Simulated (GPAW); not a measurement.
BN:

```
N B
1.0
     2.55394    0.00000    0.00000
    -1.27697    2.21178    0.00000
     0.00000    0.00000    4.22685
N B
2 2
Cartesian
  0.0000 1.4745 0.5295
  1.2770 0.7373 2.6430
  0.0000 1.4745 2.1123
  1.2770 0.7373 4.2257
```

Measurements of this composition are mostly on another form, of space group No. 194.

| Quantity | Value |
| --- | --- |
| Program | GPAW 26.7.0 |
| Task | relaxation of cell and atoms |
| Functional | PBEsol |
| Dispersion | D3(BJ)+ATM |
| Potentials or basis | PAW data sets generated in the run's folder for this functional |
| Cutoff | 800 eV |
| Basis | pw |
| k mesh | 9 × 9 × 5 |
| Occupations | fermi-dirac, width 0.05 eV |
| Spin | no spin polarisation |

At the start: pressure -10.0 GPa; volume 5.97 Å³/atom.

Where does the relaxation end?

Over 4 steps the energy falls by 3.7 meV/atom and the volume is 5.81 Å³/atom (-2.6 %); space group P6_3mc (No. 186, to 0.05 Å).

Step by step:
```tsv
step	energy change (eV)	largest force (eV/Å)	pressure (GPa)	volume (Å³)
1	0.0000	0.0116	-10.05	23.88
2	-0.0048	0.0010	-8.59	23.78
3	-0.0146	0.0212	0.17	23.24
4	-0.0147	0.0067	0.00	23.25
```

Final structure:
```
CELL_PARAMETERS angstrom
2.53182 0.00000 0.00000
-1.26591 2.19262 0.00000
0.00000 0.00000 4.18816
ATOMIC_POSITIONS crystal
N 0.33333 0.66667 0.12529
N 0.66667 0.33333 0.62529
B 0.33333 0.66667 0.49972
B 0.66667 0.33333 0.99972
```

Caveat: the real-space grid changes only in steps as the cell moves.

Time and hardware: the GPAW run behind this (4 atoms in its input) took 3.7 min of wall time on one thread of Intel Xeon at 2.5 GHz (Skylake/Cascade Lake). The host was shared with other jobs, which can slow a run.
